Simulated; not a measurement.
## A failing phonon run on Al2Ru

Theory: DFT PBEsol, scalar-relativistic, plane waves, PAW.

Launched with:
```bash
dft run input.yaml --threads 1 --pin off --max-ram 3072MiB --backend cpu --events-out ev --progress --plain --runs-dir out
```

Input (bare energies are in eV):
```yaml
crystal:
  lattice:
    - [-1.5623910876, 1.5623910876, 4.2062690268]
    - [1.5623910876, -1.5623910876, 4.2062690268]
    - [1.5623910876, 1.5623910876, -4.2062690268]
  atoms:
    - { symbol: Al, position: [0.6589339485, 0.6589339485, 0.0] }
    - { symbol: Al, position: [0.3410660515, 0.3410660515, 0.0] }
    - { symbol: Ru, position: [0.0, 0.0, 0.0] }
basis:
  ecutwfc: 420
kpoints:
  mp_grid: { grid: [18, 18, 18] }
hamiltonian:
  xc: pbesol
scf:
  occupations: { method: fermi_dirac, width: 0.15 }
  max_iter: 90
  mixing: { beta: 1.5 }
output:
  eigenvalues: true
phonons:
  method: dfpt
```

The program ended with:
```
Error: invalid value for `scf.mixing.beta`: must be finite and in (0, 1]; got 1.5
```

**Question.** What in the input causes this, and what does a sound run give?

**Answer.** The cause is mixing β = 1.5. With this input instead (crystal left out)
```yaml
basis:
  ecutwfc: 420
kpoints:
  mp_grid: { grid: [18, 18, 18] }
hamiltonian:
  xc: pbesol
scf:
  occupations: { method: fermi_dirac, width: 0.15 }
output:
  eigenvalues: true
phonons:
  method: dfpt
```
the run finishes and gives the optical modes at Γ (cm⁻¹, by rank, not all listed, no LO field; i marks imaginary):
| setting | mode 1 | mode 2 | mode 4 | mode 6 |
| --- | --- | --- | --- | --- |
| reference run | 250 | 261 | 330 | 443 |
In a metal, frequencies and elastic constants depend on the k mesh and the smearing, soft modes and shear constants most.

Cost: 2 runs of about 4.4 core-minutes in all, on Arm Neoverse V2 (shared hosts).